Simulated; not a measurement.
The system is HfS2.

```
CELL_PARAMETERS angstrom
3.63966 0.00000 0.00000
-1.81983 3.15204 0.00000
0.00000 0.00000 6.05556
ATOMIC_POSITIONS crystal
Hf 0.00000 0.00000 0.00000
S 0.33333 0.66667 0.23605
S 0.66667 0.33333 0.76395
```

The cell is a database's computed one.

```yaml
Program: an electronic-structure code
Task: relaxation of cell and atoms
Functional: BLYP
Potentials_or_basis: built-in PAW
Cutoff: "420 eV (not typed: the program's choice for these potentials)"
k_mesh: 8 × 8 × 5
Occupations: fermi-dirac, width 0.05 eV
Spin: no spin polarisation
```

At the start: volume 23.16 Å³/atom.

How do energy, volume and symmetry change on relaxing?

It ends after 21 steps and the volume is 35.18 Å³/atom (+51.9 %); space group P-3m1 (No. 164, to 0.05 Å).

Step by step:
```
step  energy change (eV)  largest force (eV/Å)  volume (Å³)
   1              0.0000                0.4322        69.47
   2             -0.0694                0.0513        79.42
   3             -0.0983                0.0810        78.11
   4             -0.1066                0.0179        79.28
   5             -0.1118                0.0566        81.66
   6             -0.1139                0.0020        83.85
   7             -0.1139                0.0027        84.16
   8             -0.1203                0.0007        84.16
   9             -0.1240                0.0055        86.57
  10             -0.1276                0.0308        90.09
  11             -0.1291                0.0094        92.11
  12             -0.1287                0.0877        96.03
  13             -0.1297                0.0012        95.40
  14             -0.1297                0.0004        95.24
  15             -0.1326                0.0003        95.24
  16             -0.1338                0.0071        97.46
  17             -0.1350                0.0342       100.99
  18             -0.1354                0.0398       104.54
  19             -0.1355                0.0079       105.19
  20             -0.1355                0.0015       105.53
  21             -0.1371                0.0010       105.53
```

Final structure:
```yaml
crystal:
  lattice:
    - [3.72810, 0.00000, 0.00000]
    - [-1.86405, 3.22863, 0.00000]
    - [0.00000, 0.00000, 8.76745]
  atoms:
    - { symbol: Hf, position: [0.00000, 0.00000, 0.00000] }
    - { symbol: S, position: [0.33333, 0.66667, 0.16368] }
    - { symbol: S, position: [0.66667, 0.33333, 0.83632] }
```

Caveat: the volume moved by over 15 %; the plane-wave basis is chosen anew once the cell has moved, so the energies of steps on either side of that aren't comparable; this functional lacks dispersion, which binds the layers, so the pressure and a relaxed spacing across them are unreliable, and here the layers came unbound; the PAW data sets come from PBE, with cores solved anew for the run's functional, which leaves a small shift of forces and pressure.

Run time: the BLYP cell relaxation behind this (3 atoms in its input) took 2.8 min on 2 threads of Intel Xeon at 2.5 GHz (Skylake/Cascade Lake), with a peak memory of 0.45 GiB. Command: `dft run input.yaml --threads 2 --pin off --max-ram 5632MiB --backend cpu --events-out ev --progress --plain --runs-dir out`. The host was shared with other jobs. The program was a development build.
